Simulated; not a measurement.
CsAu: band structure with LDA

The system is CsAu.

```
Au Cs
1.0
     4.25800    0.00000    0.00000
     0.00000    4.25800    0.00000
     0.00000    0.00000    4.25800
Au Cs
1 1
Cartesian
  0.0000 0.0000 0.0000
  2.1290 2.1290 2.1290
```

```
Program             : unnamed code
Task                : band structure
Functional          : LDA
Potentials or basis : all-electron LAPW, scalar-relativistic
Cutoff              : 123 eV (chosen from the basis error)
Basis error allowed : 0.001 eV/atom
k mesh              : 6 × 6 × 6
Occupations         : fermi-dirac, width 0.05 eV
Spin                : no spin polarisation
```

```json
{"Pressure": "-2.2 GPa", "Band gap on the k mesh": "0.89 eV, indirect (least direct gap 1.56 eV)", "Band gap along the path": "0.89 eV, indirect (least direct gap 1.56 eV)"}
```

Levels at the corners of the path, in eV from the valence-band top:
| point | band 28 | band 29 | band 30 | band 31 | band 32 | band 33 |
| --- | --- | --- | --- | --- | --- | --- |
| Γ | -2.03 | -2.03 | -2.03 | 4.02 | 4.02 | 6.46 |
| X | -2.00 | -1.99 | -0.86 | 0.89 | 3.99 | 4.49 |
| M | -2.19 | -1.80 | -1.13 | 3.54 | 3.54 | 4.44 |
| Γ | -2.03 | -2.03 | -2.03 | 4.02 | 4.02 | 6.46 |
| R | -1.79 | -1.79 | 0.00 | 1.56 | 1.56 | 1.56 |
| X | -2.00 | -1.99 | -0.86 | 0.89 | 3.99 | 4.49 |

Run time: 12 s on 1 thread of Intel(R) Xeon(R) Processor @ 2.70GHz, on a shared host, peak memory 0.3 GiB.

Caveat: spin-orbit coupling is left out, which moves the levels of the heavy elements.
